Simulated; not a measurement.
CaCo2As2: the effect of target pressure

The system is CaCo2As2.

```
As Co Ca
1.0
    -2.00436    2.00436    5.04701
     2.00436   -2.00436    5.04701
     2.00436    2.00436   -5.04701
As Co Ca
2 2 1
Direct
  0.63652 0.63652 0.00000
  0.36348 0.36348 0.00000
  0.25000 0.75000 0.50000
  0.75000 0.25000 0.50000
  0.00000 0.00000 0.00000
```

The cell is a database's computed one.

Alike in all runs:

* Program: an electronic-structure code
* Task: relaxation of cell and atoms
* Functional: r2SCAN
* Potentials or basis: built-in PAW
* Cutoff: 500 eV (not typed: the program's choice for these potentials)
* k mesh: 9 × 9 × 9
* Occupations: fermi-dirac, width 0.05 eV
* Spin: collinear spin, ferromagnetic start
* Starting moments: [0.0, 0.0, 2.0, 2.0, 0.0] μB

Each run relaxes the cell or the atoms first.

| target pressure | relaxed volume (Å³/atom) | moment (μB) |
| --- | --- | --- |
| 0 GPa | 16.21 | 1.65 |
| 2 GPa | ? | ? |
| 5 GPa | 15.45 | 1.56 |
| 10 GPa | 14.87 | 1.47 |
| 20 GPa | 13.99 | 1.31 |
| 30 GPa | 13.33 | 1.22 |

What does the run with target pressure 2 GPa give?

Relaxed volume 15.88 Å³/atom; moment 1.62 μB.

Worked out: In Murnaghan's law V^(-B') rises as a straight line in P. The other rows fit best with B' = 4.7, V0 = 16.21 Å³/atom and B0 = 94 GPa, which gives 15.88 Å³/atom at 2 GPa, against the run's 15.88. A parabola through the other rows of the moment, of slope -0.0204 μB per GPa there, gives 1.61 μB, against the run's 1.62.

Caveats: the magnetic or orbital state may not be the lowest; the plane-wave basis is chosen anew once the cell has moved, so the energies of steps on either side of that aren't comparable; the PAW data sets come from PBE, with cores solved anew for the run's functional, which leaves a small shift of forces and pressure; the volume moved by over 15 % (some runs).

Cost: 6 timed runs behind this (r2SCAN cell relaxation; inputs of 5 atoms) took 96 s to 4.2 min of wall time each (median 2.8 min), on 2 threads of Intel Xeon 6975P-C (Granite Rapids). Launch command: `dft run input.yaml --threads 2 --pin off --max-ram 5632MiB --backend cpu --events-out ev --progress --plain --runs-dir out`. The hosts were shared with other jobs. The program was a development build.
